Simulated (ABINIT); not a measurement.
# ZrO2 (P2_1/c) in ABINIT: single point with LDA

Aim: the single point of ZrO2 with LDA.

All numbers are computed with ABINIT 10.8.3 (patched build); they aren't measurements. Logs are shortened: lines on timing, memory, paths and dates and some standing lists are left out, and cuts for length are marked. The log counts tension as positive stress, the text compression.

**1. The structure**

The structure is monoclinic, space group P2_1/c (No. 14). Conventional cell: a = 5.149 Å, b = 5.202 Å, c = 5.323 Å, α = 90.00°, β = 99.16°, γ = 90.00°. Zr (site symmetry 1) has 7 O at 2.05 to 2.27 Å as nearest neighbours. O (site symmetry 1) has 3 Zr at 2.05 to 2.16 Å as nearest neighbours. O (site symmetry 1) is surrounded by 4 Zr at 2.15 to 2.27 Å.

**2. Single point, LDA**

Input file run.abi:

```
# Pseudopotentials
pp_dirpath "./"
pseudos "Zr.LDA_PW-JTH.xml, O.LDA_PW-JTH.xml"

# Structure
acell 9.7296328979 9.8309222181 10.0592011341
rprim
     1.0000000000     0.0000000000     0.0000000000
     0.0000000000     1.0000000000     0.0000000000
    -0.1592609202     0.0000000000     0.9872365265
ntypat 2
znucl 40 8
natom 12
typat 1 1 1 1 2 2 2 2 2 2 2 2
xred
     0.2762000000     0.4603000000     0.7090000000
     0.7238000000     0.9603000000     0.7910000000
     0.7238000000     0.5397000000     0.2910000000
     0.2762000000     0.0397000000     0.2090000000
     0.0694000000     0.1685000000     0.8463000000
     0.9306000000     0.6685000000     0.6537000000
     0.9306000000     0.8315000000     0.1537000000
     0.0694000000     0.3315000000     0.3463000000
     0.4490000000     0.7441000000     0.9792000000
     0.5510000000     0.2441000000     0.5208000000
     0.5510000000     0.2559000000     0.0208000000
     0.4490000000     0.7559000000     0.4792000000
chkprim 0
chksymtnons 0
tolsym 1.0e-6

# Plane-wave basis
ecut 625.861884 eV
pawecutdg 45.0

# k points
kptopt 1
ngkpt 2 2 2
nshiftk 1
shiftk 0.0 0.0 0.0

# Exchange and correlation
ixc 7

# Bands and occupations
nband 58
occopt 3
tsmear 0.00183747

# SCF cycle
nstep 100
tolvrs 1.0e-9

# Output
iomode 3
prtwf 0
prtden 0
prteig 0
prtebands 0
enunit 1
prtvol 2
```

Potentials or basis: JTH PAW LDA v2.0.

The run is started by

```console
$ abinit run.abi > log 2>&1
```

run.abo:

```text
.Version 10.8.3 of ABINIT
 Symmetries : space group P2_1/c (# 14); Bravais mP (primitive monocl.)
================================================================================
 Values of the parameters that define the memory need of the present run
     intxc =       0    ionmov =       0      iscf =      17    lmnmax =      18
     lnmax =       6     mgfft =      45  mpssoang =       3    mqgrid =    3001
     natom =      12  nloc_mem =       2    nspden =       1   nspinor =       1
    nsppol =       1      nsym =       4    n1xccc =       1    ntypat =       2
    occopt =       3   xclevel =       1
       mpw =        2514          nfft =       91125          nkpt =           8
 PAW method is used; the additional fine FFT grid is defined by:
   mgfftf=        64    nfftf =    230400
================================================================================
================================================================================

--------------------------------------------------------------------------------
------------- Echo of variables that govern the present computation ------------
--------------------------------------------------------------------------------
 -outvars: echo values of preprocessed input variables --------
            acell      9.7296328979E+00  9.8309222181E+00  1.0059201134E+01 Bohr
              amu      9.12240000E+01  1.59994000E+01
          chkprim           0
      chksymtnons           0
             ecut      2.30000000E+01 Hartree
           enunit           1
              ixc           7
         kptrlatt        2    0    0      0    2    0      0    0    2
          kptrlen      1.94592658E+01
            natom          12
            nband          58
            ngfft          45      45      45
          ngfftdg          60      60      64
             nkpt           8
            nstep         100
             nsym           4
           ntypat           2
           occopt           3
        pawecutdg      4.50000000E+01 Hartree
           prtden           0
        prtebands           0
           prteig           0
           prtvol           2
            prtwf           0
            rprim      1.0000000000E+00  0.0000000000E+00  0.0000000000E+00
                       0.0000000000E+00  1.0000000000E+00  0.0000000000E+00
                      -1.5926092020E-01  0.0000000000E+00  9.8723652650E-01
          spgroup          14
           tolsym      1.00000000E-06
           tolvrs      1.00000000E-09
           tsmear      1.83747000E-03 Hartree
            typat      1  1  1  1  2  2  2  2  2  2  2  2
           useylm           1
           xangst      8.2100782018E-01  2.3946186884E+00  3.7259075542E+00
                       3.0560494707E+00  4.9957686866E+00  4.1568305718E+00
                       3.4799303726E+00  2.8076813081E+00  1.5292511965E+00
                       1.2448887221E+00  2.0653130986E-01  1.0983281789E+00
                      -3.6014103475E-01  8.7658754940E-01  4.4474408507E+00
                       4.2371983257E+00  3.4777375476E+00  3.4352972753E+00
                       4.6610792275E+00  4.3257124470E+00  8.0771789998E-01
                       6.3739867120E-02  1.7245624488E+00  1.8198614754E+00
                       1.4816379402E+00  3.8710314274E+00  5.1458514487E+00
                       2.3954193507E+00  1.2698814291E+00  2.7368866774E+00
                       2.8193002526E+00  1.3312685691E+00  1.0930730201E-01
                       1.9055188421E+00  3.9324185673E+00  2.5182720733E+00
            xcart      1.5514799274E+00  4.5251734970E+00  7.0409448480E+00
                       5.7750965269E+00  9.4406346060E+00  7.8552713325E+00
                       6.5761153414E+00  5.3057487211E+00  2.8898659390E+00
                       2.3524987419E+00  3.9028761206E-01  2.0755394545E+00
                      -6.8056792239E-01  1.6565103937E+00  8.4044451690E+00
                       8.0071443766E+00  6.5719715028E+00  6.4917710115E+00
                       8.8081631912E+00  8.1744118244E+00  1.5263656180E+00
                       1.2045089216E-01  3.2589507153E+00  3.4390397755E+00
                       2.7998899247E+00  7.3151892225E+00  9.7242499226E+00
                       4.5266865295E+00  2.3997281134E+00  5.1719662579E+00
                       5.3277053441E+00  2.5157329956E+00  2.0656086437E-01
                       3.6009087393E+00  7.4311941047E+00  4.7588445291E+00
             xred      2.7620000000E-01  4.6030000000E-01  7.0900000000E-01
                       7.2380000000E-01  9.6030000000E-01  7.9100000000E-01
                       7.2380000000E-01  5.3970000000E-01  2.9100000000E-01
                       2.7620000000E-01  3.9700000000E-02  2.0900000000E-01
[... 323 lines left out ...]
 kpt#   2, nband= 58, wtk=  0.12500, kpt=  0.5000  0.0000  0.0000 (reduced coord)
 -40.06239  -40.04316  -40.02948  -40.01223  -18.70955  -18.57760  -18.48914  -18.48649
 -18.47648  -18.34742  -18.23057  -18.23019  -18.14768  -18.11568  -18.09373  -18.05757
  -9.49593   -8.94866   -8.87898   -8.70018   -8.57886   -8.22726   -8.12427   -8.09555
   2.12803    2.65656    2.77124    2.94793    2.99670    3.12331    3.71955    3.93700
   4.08129    4.29420    4.69587    4.71256    5.11534    5.47863    5.61891    5.64764
   5.78290    5.97603    5.98259    6.36674    6.53108    6.69057    6.82942    7.17900
  10.79940   11.69712   11.73869   11.91743   12.34821   12.35653   12.61592   12.87309
[... 40 lines left out ...]
  -9.04869   -9.04869   -9.04235   -9.04235   -8.23277   -8.23277   -8.23188   -8.23188
   3.02567    3.02567    3.03411    3.03411    3.56444    3.56444    3.59982    3.59982
   4.37615    4.37615    4.45233    4.45233    4.79671    4.79671    5.13483    5.13483
   5.75534    5.75534    6.34271    6.34271    6.35664    6.35664    6.60139    6.60139
  11.52051   11.52051   11.66840   11.66840   12.36281   12.36281   12.97247   12.97257
  13.29950   13.30045
 kpt#   8, nband= 58, wtk=  0.12500, kpt=  0.5000  0.5000  0.5000 (reduced coord)
 -40.04480  -40.04480  -40.02869  -40.02869  -18.77187  -18.77187  -18.71807  -18.71807
 -18.18833  -18.18833  -18.12452  -18.12452  -18.11002  -18.11002  -18.03582  -18.03582
  -9.38380   -9.38380   -9.12705   -9.12705   -8.07396   -8.07396   -7.96782   -7.96782
   2.90971    2.90971    3.18906    3.18906    3.38373    3.38373    3.75336    3.75336
   4.50190    4.50190    4.61170    4.61170    4.99073    4.99073    5.11880    5.11880
   5.74614    5.74614    6.02694    6.02694    6.23357    6.23357    6.54586    6.54586
  11.22980   11.22980   11.77567   11.77567   12.20263   12.20263   12.50023   12.50023
  13.38572   13.45181
 Total charge density [el/Bohr^3]
)     Maximum=    1.0642E+00  at reduced coord.    0.0667    0.1667    0.8438
)Next maximum=    1.0642E+00  at reduced coord.    0.9333    0.6667    0.6563
)     Minimum=    3.4681E-03  at reduced coord.    0.1333    0.5333    0.0469
)Next minimum=    3.4681E-03  at reduced coord.    0.8667    0.0333    0.4531
   Integrated=    9.6000E+01

--- !EnergyTerms
iteration_state     : {dtset: 1, }
comment             : Components of total free energy in Hartree
kinetic             :  1.08832001260583E+02
hartree             :  6.37854792860868E+01
xc                  : -5.01855254957113E+01
Ewald energy        : -2.58538474593045E+02
psp_core            :  9.92242448501534E+00
local_psp           : -2.46077627679783E+02
PAW spherical_terms :  5.14125529771338E+01
internal            : -3.20849169759720E+02
'-kT*entropy'       :  7.51964079628242E-15
total_energy        : -3.20849169759720E+02
total_energy_eV     : -8.73075068503408E+03
...

--- !EnergyTermsDC
iteration_state     : {dtset: 1, }
comment             : '"Double-counting" decomposition of free energy'
band_energy         : -2.45915432839369E+01
Ewald energy        : -2.58538474593045E+02
psp_core            :  9.92242448501534E+00
xc_dc               : -5.28211536701636E+01
PAW spherical_terms :  5.17957743965090E+00
internal            : -3.20849169622479E+02
'-kT*entropy'       :  7.51964079628242E-15
total_energy_dc     : -3.20849169622479E+02
total_energy_dc_eV  : -8.73075068129956E+03
...

--- !EnergyTermsWithPAWCore
iteration_state     : {dtset: 1, }
comment             : 'Components of total free energy, including PAW core contributions'
Total energy        : -1.49790473032056E+04
Total energy DC     : -1.49790473030683E+04
Total energy (eV)   : -4.07600641764346E+05
Total energy DC (eV): -4.07600641760612E+05
...

 Cartesian components of stress tensor (hartree/bohr^3)
  sigma(1 1)=  2.60067653E-04  sigma(3 2)=  0.00000000E+00
  sigma(2 2)=  2.48169864E-04  sigma(3 1)=  3.67899499E-05
  sigma(3 3)=  2.55924730E-04  sigma(2 1)=  0.00000000E+00

-Cartesian components of stress tensor (GPa)         [Pressure= -7.4941E+00 GPa]
- sigma(1 1)=  7.65145453E+00  sigma(3 2)=  0.00000000E+00
- sigma(2 2)=  7.30140947E+00  sigma(3 1)=  1.08239770E+00
- sigma(3 3)=  7.52956552E+00  sigma(2 1)=  0.00000000E+00

== END DATASET(S) ==============================================================
================================================================================

 -outvars: echo values of variables after computation  --------
            acell      9.7296328979E+00  9.8309222181E+00  1.0059201134E+01 Bohr
           etotal     -3.2084916962E+02
            fcart     -8.5491957572E-04 -3.4014477544E-03 -1.2846917694E-04
                       8.5491957572E-04 -3.4014477544E-03  1.2846917694E-04
                       8.5491957572E-04  3.4014477544E-03  1.2846917694E-04
                      -8.5491957572E-04  3.4014477544E-03 -1.2846917694E-04
                      -5.0488419918E-04 -2.8960262763E-04  8.9482194070E-04
                       5.0488419918E-04 -2.8960262763E-04 -8.9482194070E-04
                       5.0488419918E-04  2.8960262763E-04 -8.9482194070E-04
                      -5.0488419918E-04  2.8960262763E-04  8.9482194070E-04
                       1.8668864629E-03 -1.8527956658E-03 -7.4211789158E-04
                      -1.8668864629E-03 -1.8527956658E-03  7.4211789158E-04
                      -1.8668864629E-03  1.8527956658E-03  7.4211789158E-04
                       1.8668864629E-03  1.8527956658E-03 -7.4211789158E-04
            rprim      1.0000000000E+00  0.0000000000E+00  0.0000000000E+00
                       0.0000000000E+00  1.0000000000E+00  0.0000000000E+00
                      -1.5926092020E-01  0.0000000000E+00  9.8723652650E-01
           strten      2.6006765333E-04  2.4816986353E-04  2.5592473035E-04
                       0.0000000000E+00  3.6789949888E-05  0.0000000000E+00
           xangst      8.2100782018E-01  2.3946186884E+00  3.7259075542E+00
                       3.0560494707E+00  4.9957686866E+00  4.1568305718E+00
                       3.4799303726E+00  2.8076813081E+00  1.5292511965E+00
                       1.2448887221E+00  2.0653130986E-01  1.0983281789E+00
                      -3.6014103475E-01  8.7658754940E-01  4.4474408507E+00
                       4.2371983257E+00  3.4777375476E+00  3.4352972753E+00
                       4.6610792275E+00  4.3257124470E+00  8.0771789998E-01
                       6.3739867120E-02  1.7245624488E+00  1.8198614754E+00
                       1.4816379402E+00  3.8710314274E+00  5.1458514487E+00
                       2.3954193507E+00  1.2698814291E+00  2.7368866774E+00
                       2.8193002526E+00  1.3312685691E+00  1.0930730201E-01
                       1.9055188421E+00  3.9324185673E+00  2.5182720733E+00
             xred      2.7620000000E-01  4.6030000000E-01  7.0900000000E-01
                       7.2380000000E-01  9.6030000000E-01  7.9100000000E-01
                       7.2380000000E-01  5.3970000000E-01  2.9100000000E-01
                       2.7620000000E-01  3.9700000000E-02  2.0900000000E-01
                       6.9400000000E-02  1.6850000000E-01  8.4630000000E-01
                       9.3060000000E-01  6.6850000000E-01  6.5370000000E-01
                       9.3060000000E-01  8.3150000000E-01  1.5370000000E-01
                       6.9400000000E-02  3.3150000000E-01  3.4630000000E-01
                       4.4900000000E-01  7.4410000000E-01  9.7920000000E-01
                       5.5100000000E-01  2.4410000000E-01  5.2080000000E-01
                       5.5100000000E-01  2.5590000000E-01  2.0800000000E-02
                       4.4900000000E-01  7.5590000000E-01  4.7920000000E-01
 Calculation completed.
```

Wall time 96 s (1 thread of Arm Neoverse V1, shared host); peak memory 0.17 GiB.

Results:

* Free energy: -8730.7507 eV
* Pressure: -7.5 GPa
* Largest force: 0.180 eV/Å
* Band gap on the k mesh: 3.55 eV, indirect (least direct gap 3.62 eV)
* Valence electrons inside the program's atomic spheres: Zr 8.94; O 4.59, 4.57

Forces in eV/Å, atoms in the order of the input:
```
Zr  -0.044 -0.175 -0.007
Zr   0.044 -0.175  0.007
Zr   0.044  0.175  0.007
Zr  -0.044  0.175 -0.007
O   -0.026 -0.015  0.046
O    0.026 -0.015 -0.046
O    0.026  0.015 -0.046
O   -0.026  0.015  0.046
O    0.096 -0.095 -0.038
O   -0.096 -0.095  0.038
O   -0.096  0.095  0.038
O    0.096  0.095 -0.038
```

Levels at points of the mesh, in eV from the valence-band top:
| k point | band 45 | band 46 | band 47 | band 48 | band 49 | band 50 | band 51 | band 52 |
| --- | --- | --- | --- | --- | --- | --- | --- | --- |
| (0.00, 0.00, 0.00) | -0.60 | -0.51 | -0.22 | 0.00 | 3.90 | 4.28 | 4.55 | 4.83 |
| (0.50, 0.00, 0.00) | -0.72 | -0.56 | -0.42 | -0.07 | 3.55 | 4.44 | 4.48 | 4.66 |
| (0.00, 0.50, 0.00) | -0.83 | -0.83 | -0.43 | -0.43 | 4.42 | 4.42 | 4.81 | 4.81 |
| (0.50, 0.50, 0.00) | -0.94 | -0.94 | -0.57 | -0.57 | 4.19 | 4.19 | 4.53 | 4.53 |
| (0.00, 0.00, 0.50) | -0.76 | -0.76 | -0.47 | -0.47 | 4.15 | 4.15 | 4.45 | 4.45 |
| (0.50, 0.00, 0.50) | -0.95 | -0.95 | -0.48 | -0.48 | 3.75 | 3.75 | 4.81 | 4.81 |
| (0.00, 0.50, 0.50) | -0.90 | -0.90 | -0.65 | -0.65 | 4.27 | 4.27 | 4.41 | 4.41 |
| (0.50, 0.50, 0.50) | -1.02 | -1.02 | -0.71 | -0.71 | 3.98 | 3.98 | 4.52 | 4.52 |

Caveat: the k mesh is coarse (spacing up to 0.62 Å⁻¹), so the values aren't converged. A k mesh can miss the band edges.
